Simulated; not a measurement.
Simulated. Plane-wave DFT: natural occupations of the f shells on orthogonalised atomic orbitals at the end of the run, rising, by spin; atoms or cell relaxed as the task says.

```
cell
1.0
    -5.4338   -5.4338    5.4338
     5.4338   -5.4338   -5.4338
     5.4338    5.4338    5.4338
Pr Si
1 31
Direct
  0.2500 0.7500 0.2500
  0.9976 0.7500 0.5060
  0.5060 0.4976 0.2500
  0.2500 0.4976 0.5060
  0.9940 0.4940 0.7416
  0.7500 0.7500 0.7500
  0.5060 0.7500 0.9976
  0.9976 0.0060 0.2500
  0.7500 0.2500 0.2500
  0.5024 0.2584 0.5024
  0.2500 0.2500 0.7500
  0.9940 0.2416 0.9940
  0.7416 0.4940 0.9940
  0.7584 0.0024 0.5024
  0.5024 0.0024 0.7584
  0.2500 0.0060 0.9976
  0.2500 0.7500 0.9561
  0.9561 0.7500 0.2500
  0.4957 0.4969 0.9969
  0.2500 0.4561 0.2500
  0.9969 0.4969 0.4957
  0.7488 0.7500 0.5031
  0.5031 0.7500 0.7488
  0.9969 0.9957 0.9969
  0.7512 0.2512 0.0043
  0.5031 0.2488 0.2500
  0.2500 0.2488 0.5031
  0.0043 0.2512 0.7512
  0.7512 0.5043 0.7512
  0.7488 0.0031 0.2500
  0.5439 0.0439 0.5439
  0.2500 0.0031 0.7488
```

Starting moments (μB): Pr 2; others 0.

- cell charge: -1 e
- spin: collinear
- scf start: searched state
- lower state search: off
- functional: PBEsol
- wave cutoff: 420 eV
- k mesh: 2, 2, 2
- k shift: 0.5, 0.5, 0.5 mesh steps
- gaussian smearing: 0.02 eV
- task: relax atoms

**Question.** How are the f shells occupied at the end?

**Answer.** 

```json
{"shell atom": "1", "shell element": "Pr", "shell spin": "up", "shell occupation 1 (e)": "0.03", "shell occupation 2 (e)": "0.05", "shell occupation 3 (e)": "0.05", "shell occupation 4 (e)": "0.08", "shell occupation 5 (e)": "0.61", "shell occupation 6 (e)": "0.7", "shell occupation 7 (e)": "0.7"}
{"shell atom": "1", "shell element": "Pr", "shell spin": "down", "shell occupation 1 (e)": "0.02", "shell occupation 2 (e)": "0.02", "shell occupation 3 (e)": "0.02", "shell occupation 4 (e)": "0.03", "shell occupation 5 (e)": "0.04", "shell occupation 6 (e)": "0.04", "shell occupation 7 (e)": "0.05"}
```

Caveats: 4f shell without a U, which puts 4f levels too near the Fermi level; a carrier lies in a band of the host or at its edge, so the energy may hold band filling; occupations loosely converged; open f or d shells may hold a state above the lowest; the supercell is small; state may not be the lowest; a known weakness of the program can leave open 4f or 5f shells on a higher state.

Cost: 5 timed runs behind this took 1.5 s to 4.4 min of wall time each (median 3.5 s), on 8 threads of Arm Neoverse N1. Of these: PBEsol cell relaxation (2 atoms), 1.6 s; PBEsol single point (32 atoms), 3.5 s; PBEsol phonon run, 4 s; PBEsol relaxation (32 atoms), 4.4 min. Launch command: `dft run input.yaml --threads 8 --pin off --max-ram 14336MiB --backend cpu --events-out ev --progress --plain --runs-dir out`. Each time covers all that its run computed. The machines were shared, and the program was a development build.
